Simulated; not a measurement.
**An input for AlH₃O₃**

```yaml
crystal:
  lattice:
    - [5.06349, 0.0, 0.0]
    - [0.0, 5.13972, 0.0]
    - [0.0, 0.0, 7.2556]
  atoms:
    - { symbol: Al, position: [0.7595, 0.495, 0.0] }
    - { symbol: Al, position: [0.2595, 0.005, 0.0] }
    - { symbol: Al, position: [0.2405, 0.995, 0.5] }
    - { symbol: Al, position: [0.7405, 0.505, 0.5] }
    - { symbol: H, position: [0.4661, 0.8075, 0.2527] }
    - { symbol: H, position: [0.9661, 0.6925, 0.7473] }
    - { symbol: H, position: [0.5339, 0.3075, 0.2473] }
    - { symbol: H, position: [0.0339, 0.1925, 0.7527] }
    - { symbol: H, position: [0.287, 0.545, 0.5216] }
    - { symbol: H, position: [0.787, 0.955, 0.4784] }
    - { symbol: H, position: [0.713, 0.045, 0.9784] }
    - { symbol: H, position: [0.213, 0.455, 0.0216] }
    - { symbol: H, position: [0.9258, 0.8225, 0.2002] }
    - { symbol: H, position: [0.4258, 0.6775, 0.7998] }
    - { symbol: H, position: [0.0742, 0.3225, 0.2998] }
    - { symbol: H, position: [0.5742, 0.1775, 0.7002] }
    - { symbol: O, position: [0.3648, 0.965, 0.2512] }
    - { symbol: O, position: [0.8648, 0.535, 0.7488] }
    - { symbol: O, position: [0.6352, 0.465, 0.2488] }
    - { symbol: O, position: [0.1352, 0.035, 0.7512] }
    - { symbol: O, position: [0.9188, 0.8184, 0.4467] }
    - { symbol: O, position: [0.4188, 0.6816, 0.5533] }
    - { symbol: O, position: [0.0812, 0.3184, 0.0533] }
    - { symbol: O, position: [0.5812, 0.1816, 0.9467] }
    - { symbol: O, position: [0.9317, 0.8162, 0.0587] }
    - { symbol: O, position: [0.4317, 0.6838, 0.9413] }
    - { symbol: O, position: [0.0683, 0.3162, 0.4413] }
    - { symbol: O, position: [0.5683, 0.1838, 0.5587] }
kpoints:
  mp_grid: { grid: [5, 5, 4] }
scf:
  occupations: { method: fermi_dirac, width: 0.02 }
hamiltonian:
  xc: pbe
  pseudopotentials: { kind: nc, accuracy: standard }
output:
  forces: true
  stress: true
  populations: true
  efg:
    quadrupole_moments_barn: { Al: 0.1466, H: 0.00285783, O: -0.02558 }
    contact_densities: true
```

```sh
dft run input.yaml --threads 1 --pin off --max-ram 3072MiB --backend cpu --events-out ev --progress --plain --runs-dir out
```

Task: What happens when this input is run?

Result: The program refused the input. The program says:

```
Error: output.efg without hamiltonian.pseudopotentials.kind: paw|paw_fr|all_electron or hamiltonian.pseudopotentials.kind: all_electron — the all-electron EFG reconstruction needs the PAW one-centre densities; drop the efg request, or set kind: paw (paw_fr under spin-orbit coupling) (under a functional that reads the kinetic-energy density, kind: paw is refused in some combinations and carries risks of its own in the rest: see hamiltonian.xc for the refusals and hamiltonian.pseudopotentials.kind for the risks, both in the input reference; kind: paw is refused beside gw.static_remainder)
```

Against a sound input the change was `hamiltonian.pseudopotentials`: {kind: paw} → {kind: nc, accuracy: standard}.

With the sound settings the run converges and gives V_zz (10²¹ V/m²) Al -0.52 (η 0.86), H5 4.31 (η 0.08), H9 2.95 (η 0.10), H13 2.34 (η 0.11), O17 10.21 (η 0.84), O21 8.30 (η 0.84), among others; a site carries the number of its first atom in the input. At this cell the principal stresses reach 7 GPa in size with PBE, which can matter for small gradients. The largest force is 1.4 eV/Å, so the atoms aren't at the calculated equilibrium and relaxing them would move these values.
